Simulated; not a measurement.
CsICl2 (R-3m) from a database of computed structures at its r2SCAN geometry, run at 4 levels of theory. No magnetic order and no zero-point or thermal motion.

The LDA input:
```yaml
crystal:
  lattice:
    - [3.1759459805, 1.8336332668, 4.1527805407]
    - [-3.1759459805, 1.8336332668, 4.1527805407]
    - [0.0, -3.6672665335, 4.1527805407]
  atoms:
    - { symbol: Cs, position: [0.0, 0.0, 0.0] }
    - { symbol: I, position: [0.5, 0.5, 0.5] }
    - { symbol: Cl, position: [0.7054897626, 0.7054897626, 0.7054897626] }
    - { symbol: Cl, position: [0.2945102374, 0.2945102374, 0.2945102374] }
kpoints:
  mp_grid: { grid: [6, 6, 6] }
  band_path:
    path:
      - [0.0, 0.0, 0.0]
      - [0.5, 0.5, 0.5]
      - [0.7033595567, 0.2966404433, 0.5]
      - [0.5, -0.2966404433, 0.2966404433]
      - [0.5, 0.0, 0.0]
      - [0.3983202217, -0.3983202217, 0.0]
      - [0.6016797783, 0.0, 0.3983202217]
      - [0.5, 0.0, 0.5]
      - [0.0, 0.5, 0.5]
      - [0.213542, 0.213542, 0.213542]
      - [0.3333333333, -0.5, -0.5]
    npoints: 1
hamiltonian:
  xc: lda
scf:
  occupations: { method: fixed }
  n_extra_bands: 5
output:
  forces: true
  stress: true
  eigenvalues: true
```

Main results, then, where recorded, the levels near the gap in eV from the Fermi energy (columns number the bands from 0), one row a point of the path (Γ, T, H₂, H₀, L, S₀, S₂, F, F, Γ–T (0.43), (1/3, -1/2, -1/2)):
```
Crystal: 4 atoms, lattice volume = 145.103 Å³
Symmetry: 12 space group operations
Space group: R-3m (ITA 166)
```
```
Basis set: ecut = 420 eV, 2845 PW (Γ)
k-points: 32 of 216
SCF 1 converged in 6 iterations: F = -14953.357706 eV  dr2 = 8.15e-8
Free energy (F): -14953.357706 eV
Fermi energy:    3.126310 eV
--- Forces (eV/Å), atoms counted from 1 ---
  atom   1  Cs      0.00000      0.00000      0.00000
  atom   2  I       0.00000      0.00000      0.00000
  atom   3  Cl      0.00000      0.00000    -0.15998
  atom   4  Cl      0.00000      0.00000      0.15998
--- Stress (GPa, compression-positive) ---
       -1.787620       0.000000       0.000000
        0.000000      -1.787620       0.000000
        0.000000       0.000000      -2.411559
  P = ⅓ Tr σ = -1.9956 GPa (-19.956 kbar)
```
```tsv
band_15	band_16	band_17	band_18	band_19	band_20	band_21	band_22
-2.183	-1.745	-1.745	-0.886	-0.886	2.580	4.455	5.175
-1.666	-1.419	-1.419	-0.119	-0.119	2.264	6.051	6.608
-1.750	-1.748	-1.419	-0.363	-0.171	2.248	5.822	6.200
-1.750	-1.748	-1.419	-0.363	-0.171	2.248	5.822	6.200
-1.836	-1.803	-1.643	-1.170	-0.244	2.246	6.526	6.539
-2.067	-1.867	-1.392	-0.732	-0.097	2.393	5.430	5.602
-2.067	-1.867	-1.392	-0.732	-0.097	2.393	5.430	5.602
-2.097	-1.825	-1.427	-0.706	0.000	2.388	5.169	5.534
-2.097	-1.825	-1.427	-0.706	0.000	2.388	5.169	5.534
-1.795	-1.478	-1.478	-0.683	-0.683	2.050	5.082	5.875
-1.718	-1.545	-1.421	-0.260	-0.090	2.285	6.025	6.271
```

With LDA the valence top lies at F and the conduction bottom at Γ–T (0.43 of the way from Γ), 2.05 eV higher; the smallest vertical gap, at k = (1/3, -1/2, -1/2), is 2.38 eV.

PBE+SOC. Against the first input these blocks differ (the band path and keys that only write files left aside):
```yaml
hamiltonian:
  xc: pbe
scf:
  occupations: { method: fixed }
  n_extra_bands: 10
magnetization:
  noncollinear: true
  spin_orbit: true
```

```
Basis set: ecut = 420 eV, 2845 PW (Γ)
k-points: 32 of 216
SCF 1 converged in 9 iterations: F = -15354.512519 eV  dr2 = 8.52e-9
Free energy (F): -15354.512519 eV
Fermi energy:    3.510345 eV
--- Forces (eV/Å), atoms counted from 1 ---
  atom   1  Cs      0.00000      0.00000      0.00000
  atom   2  I       0.00000      0.00000      0.00000
  atom   3  Cl      0.00000      0.00000      0.12134
  atom   4  Cl      0.00000      0.00000    -0.12134
--- Stress (GPa, compression-positive) ---
        0.767583       0.000000       0.000000
        0.000000       0.767583       0.000000
        0.000000       0.000000       1.320349
  P = ⅓ Tr σ = 0.9518 GPa (9.518 kbar)
```
```tsv
band_30	band_31	band_32	band_33	band_34	band_35	band_36	band_37	band_38	band_39	band_40	band_41	band_42	band_43	band_44	band_45
-2.237	-2.237	-2.098	-2.098	-1.696	-1.696	-1.168	-1.168	-0.790	-0.790	2.581	2.581	4.750	4.750	5.299	5.299
-1.750	-1.750	-1.594	-1.594	-1.471	-1.471	-0.528	-0.528	0.000	0.000	2.284	2.284	6.311	6.311	6.807	6.807
-1.876	-1.876	-1.800	-1.800	-1.530	-1.530	-0.672	-0.672	-0.134	-0.134	2.272	2.272	5.965	5.965	6.364	6.364
-1.876	-1.876	-1.800	-1.800	-1.530	-1.530	-0.672	-0.672	-0.134	-0.134	2.272	2.272	5.965	5.965	6.364	6.364
-1.925	-1.925	-1.915	-1.915	-1.742	-1.742	-1.304	-1.304	-0.325	-0.325	2.268	2.268	6.625	6.625	6.688	6.688
-2.142	-2.142	-1.938	-1.938	-1.507	-1.507	-0.929	-0.929	-0.154	-0.154	2.403	2.403	5.605	5.605	5.748	5.748
-2.142	-2.142	-1.938	-1.938	-1.507	-1.507	-0.929	-0.929	-0.154	-0.154	2.403	2.403	5.605	5.605	5.748	5.748
-2.208	-2.208	-1.901	-1.901	-1.536	-1.536	-0.900	-0.900	-0.068	-0.068	2.400	2.400	5.346	5.346	5.681	5.681
-2.208	-2.208	-1.901	-1.901	-1.536	-1.536	-0.900	-0.900	-0.068	-0.068	2.400	2.400	5.346	5.346	5.681	5.681
-1.894	-1.894	-1.672	-1.672	-1.519	-1.519	-1.034	-1.034	-0.551	-0.551	2.106	2.106	5.327	5.327	5.967	5.967
-1.803	-1.803	-1.666	-1.666	-1.514	-1.514	-0.589	-0.589	-0.044	-0.044	2.304	2.304	6.235	6.235	6.459	6.459
```

PBE+SOC gives an indirect gap of 2.11 eV, from T to Γ–T (0.43 of the way from Γ); the least direct gap is 2.28 eV at T. With the atoms held, the mean pressure is +0.95 GPa (compression positive).

r2SCAN. Against the first input these blocks differ (the band path and keys that only write files left aside):
```yaml
hamiltonian:
  xc: r2scan
```

```
Basis set: ecut = 500 eV, 3711 PW (Γ)
k-points: 32 of 216
SCF 1 converged in 6 iterations: F = -15386.256519 eV  dr2 = 9.05e-8
Free energy (F): -15386.256519 eV
Fermi energy:    3.039173 eV
--- Forces (eV/Å), atoms counted from 1 ---
  atom   1  Cs      0.00000      0.00000      0.00000
  atom   2  I       0.00000      0.00000      0.00000
  atom   3  Cl      0.00000      0.00000    -0.00010
  atom   4  Cl      0.00000      0.00000      0.00010
--- Stress (GPa, compression-positive) ---
       -0.005524       0.000000       0.000000
        0.000000      -0.005524       0.000000
        0.000000       0.000000       0.004247
  P = ⅓ Tr σ = -0.0023 GPa (-0.023 kbar)
```
```tsv
band_15	band_16	band_17	band_18	band_19	band_20	band_21	band_22
-2.149	-1.804	-1.804	-0.878	-0.878	2.995	5.573	5.911
-1.626	-1.475	-1.475	-0.115	-0.115	2.701	7.165	7.563
-1.784	-1.714	-1.475	-0.355	-0.164	2.689	6.656	7.078
-1.784	-1.714	-1.475	-0.355	-0.164	2.689	6.656	7.078
-1.853	-1.823	-1.684	-1.139	-0.236	2.688	7.310	7.396
-2.093	-1.829	-1.451	-0.717	-0.091	2.814	6.272	6.452
-2.093	-1.829	-1.451	-0.717	-0.091	2.814	6.272	6.452
-2.150	-1.790	-1.480	-0.692	0.000	2.808	6.007	6.381
-2.150	-1.790	-1.480	-0.692	0.000	2.808	6.007	6.381
-1.777	-1.539	-1.539	-0.661	-0.661	2.542	6.120	6.619
-1.679	-1.589	-1.476	-0.252	-0.087	2.719	6.969	7.256
```

r2SCAN gives an indirect gap of 2.54 eV, from F to Γ–T (0.43 of the way from Γ); the least direct gap is 2.80 eV at k = (1/6, -1/2, -1/2). The mean stress is close to zero (0.00 GPa).

Question: Another run on the same cell gave
```
Basis set: ecut = 420 eV, 2845 PW (Γ)
k-points: 13 of 64
SCF 1 stopped early in 2 iterations: F = -15347.159762 eV  dr2 = 2.95e-4
SCF 2 stopped early in 6 iterations: F = -15358.085146 eV  dr2 = 3.74e-7
hybrid outer 1: dexx = +7.404e-3 eV, tail = 4.55e-5 eV
SCF 3 converged in 4 iterations: F = -15358.085177 eV  dr2 = 3.89e-10
hybrid outer 2: dexx = +2.738e-7 eV, tail = 6.01e-9 eV, Δε = 2.95e-3 eV, ΔF = 7.67e-4 eV/Å
Free energy (F): -15358.085177 eV
Fermi energy:    2.554425 eV
--- Forces (eV/Å), atoms counted from 1 ---
  atom   1  Cs      0.00000      0.00000      0.00000
  atom   2  I       0.00000      0.00000      0.00000
  atom   3  Cl      0.00000      0.00000    -0.21111
  atom   4  Cl      0.00000      0.00000      0.21111
--- Stress (GPa, compression-positive) ---
        0.547498       0.000000       0.000000
        0.000000       0.547498       0.000000
        0.000000       0.000000      -0.735487
  P = ⅓ Tr σ = 0.1198 GPa (1.198 kbar)
```
```tsv
band_15	band_16	band_17	band_18	band_19	band_20	band_21	band_22
-2.034	-1.900	-1.900	-0.925	-0.925	3.866	6.056	6.575
-1.595	-1.595	-1.484	-0.118	-0.118	3.540	7.707	8.135
-1.922	-1.599	-1.591	-0.356	-0.169	3.524	7.288	7.701
-1.922	-1.599	-1.591	-0.356	-0.169	3.524	7.288	7.701
-1.955	-1.837	-1.674	-1.186	-0.243	3.515	8.006	8.062
-2.246	-1.704	-1.574	-0.746	-0.090	3.666	6.896	7.069
-2.246	-1.704	-1.574	-0.746	-0.090	3.666	6.896	7.069
-2.271	-1.658	-1.604	-0.720	0.000	3.659	6.627	7.000
-2.271	-1.658	-1.604	-0.720	0.000	3.659	6.627	7.000
-1.657	-1.657	-1.644	-0.683	-0.683	3.341	6.681	7.289
-1.722	-1.597	-1.537	-0.257	-0.089	3.560	7.563	7.837
```
Which level of theory and mesh gave it?

Answer: It is HSE06, judged by the exchange loop and the size of the gap (a near hybrid could fit too), on 4×4×4; the blocks that differ from the first input, but for the band path:
```yaml
kpoints:
  mp_grid: { grid: [4, 4, 4] }
hamiltonian:
  xc: hse06
```
With HSE06 the valence top lies at F and the conduction bottom at Γ–T (0.43 of the way from Γ), 3.34 eV higher; the smallest vertical gap, at k = (1/4, -1/2, -1/2), is 3.65 eV. The mean stress is close to zero (0.1 GPa). (The program warns that its thresholds are loose for a hybrid's stress.)

The hybrids run on coarser meshes, which limits their stresses and small splittings of levels.

Totals of different functionals, or with and without spin-orbit coupling, can't be compared.

Only the levels marked +SOC include spin-orbit coupling.

The meshes of the hybrids are coarse, so their gaps aren't converged to the digits shown.

Cost: 7 timed runs behind this (inputs of 4 atoms) took 2.4 s to 2 min of wall time each (median 9.5 s), on 2 threads of Intel Xeon 6975P-C (Granite Rapids). For example: LDA single point, 2.4 s; PBE band structure, 4.8 s; r2SCAN single point, 7.1 s; PBE relaxation, 9.5 s; r2SCAN relaxation, 16 s; HSE06 single point, 2 min. Launch command: `dft run input.yaml --threads 2 --pin off --max-ram 2211MiB --backend cpu --events-out ev --progress --plain --runs-dir out`. The times give a sense of scale, and aren't a controlled comparison. The hosts were shared, so the times are rough. The program was a development build.
